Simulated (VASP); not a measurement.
Runs of VASP 6.6.1 on TiPd. Symmetry: P4/mmm, No. 123, tetragonal system. Conventional cell: a = 2.792 Å, b = 2.792 Å, c = 3.834 Å, α = 90.00°, β = 90.00°, γ = 90.00°. Ti (site symmetry 4/mmm) has 8 Pd at 2.75 Å and 4 Ti at 2.79 Å as nearest neighbours. Around Pd (site symmetry 4/mmm) lie 8 Ti at 2.75 Å and 4 Pd at 2.79 Å. The cell comes from a database or a generator and needn't be the stable form of this composition.

| cell | k mesh | further INCAR settings | gap on the mesh (eV) | pressure (GPa) |
| --- | --- | --- | --- | --- |
| uniaxial strain along c, a, b and atoms relaxed: +2.0 % | 16 × 16 × 12 | ALGO = Fast; EDIFF = 1e-06; NBANDS = 18 | none | (a) |
| the same crystal in its conventional cell | 16 × 16 × 12 | ALGO = Fast; EDIFF = 1e-06; NBANDS = 18 | none | -0.2 |
| uniaxial strain along c, a, b and atoms relaxed: -4.0 % | 16 × 16 × 12 | ALGO = Fast; EDIFF = 1e-06; NBANDS = 18 | none | 4.5 |
| as given | 14 × 14 × 12 | ALGO = Fast; EDIFF = 1e-07; NBANDS = 18 | none | -0.2 |

Alike in all rows: task single point; level PBEsol; potentials or basis VASP PAW PBE potentials, release 64 (Ti_sv, Pd); no spin polarisation; cutoff (eV) 520; smearing gaussian 0.1 eV.

Problem. Estimate the missing entries.

Solution. (a) -2.0.

Caveats: the PAW data sets were made with another functional, which shifts forces and pressure a little.

A k mesh can miss the band edges, and the runs leave out spin-orbit coupling on Pd.

A gap of «none» marks a metal or a gap under the smearing width.

Cost: 4 timed runs behind this (PBEsol single point; inputs of 2 atoms) took 2.6 to 2.7 min of wall time each, on one MPI rank of AMD EPYC 9R45 (Zen 5). Launch command: `mpirun -np 1 vasp_std > vasp.out`. The hosts were shared with other jobs.
